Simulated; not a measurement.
SiO$_{2}$: energy along a strain

SiO$_{2}$, I-42d, a = 4.748 Å, c = 7.488 Å (as given, not relaxed at this level: 1.1 GPa, forces to 0.01 eV/Å). This isn't the usual stable structure of the compound. The program: PBEsol, PAW, 420 eV, Γ-centred 8×8×8 mesh on 6 atoms, Gaussian smearing 0.05 eV; no spin polarisation. Cell vectors (Å): -2.374 2.374 3.744; 2.374 -2.374 3.744; 2.374 2.374 -3.744. The cell is strained by x per cent times the pattern (0 0 0 0 0 1) in the order xx yy zz yz xz xy (engineering shears), with fractional coordinates held. y is the free energy over the start, V0 = 14.068 Å³/atom. Symmetry makes y even in x. Points with a strain past 8.5 % were computed too (4) and aren't used here.

```
x (%) y (meV/atom)
-7.50         27.33
 0.00          0.00
 1.87             ?
 3.75          6.84
 5.62         15.35
```

Q: Fit y = c2 x² + c4 x⁴ to the other rows, get the stiffness along the pattern, and predict the missing energy.

A: Least squares on the rows shown. y = 0.48633 x² − 8.3368×10⁻⁶ x⁴. The clamped-ion stiffness p·C·p = 2 × 4.863 eV × 160.2 / 14.068 Å³ = 111 GPa, which is C66 in these axes (second derivative at the start, which stands under stress). At x = 1.87 the fit asked for gives 1.70 meV/atom. The run gave 1.70 meV/atom, the same to the digits shown.

Cost: 9 of the runs behind this (PBEsol single point; inputs of 6 atoms) took 1.9 to 5.3 s of wall time each (median 1.9 s), on 2 to 4 threads of Arm Neoverse V2 or Intel Xeon 6975P-C (Granite Rapids). The hosts were shared, so the times are rough. The program was a development build.
